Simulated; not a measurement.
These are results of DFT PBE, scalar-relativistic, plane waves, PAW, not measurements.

Cutoff 420 eV; k points 9×9×9 on the computed 2-atom cell (Γ-centred); Gaussian smearing, width 0.10 eV; no spin polarisation.

Structure with the computed forces (eV/Å) in the last three columns:

```xyz
2
Lattice="3.9252 0.0381 -0.0381 0.0381 3.9252 0.0381 -0.0381 0.0381 3.9252" Properties=species:S:1:pos:R:3:forces:R:3 pbc="T T T" pressure_GPa=-3.12
In   -0.0175    0.0175   -0.0175    0.0320   -0.0320    0.0320
Sb    1.9801    1.9832    1.9801   -0.0320    0.0320   -0.0320
```

Stress tensor (GPa, compression positive):

```
-3.12 -0.24  0.24
-0.24 -3.12 -0.24
 0.24 -0.24 -3.12
```

This CsCl-type form isn't the usual stable structure of the compound.

Cost: the PBE single point behind this (2 atoms in its input) took 22 s on one thread (processor not recorded). The program was a development build.
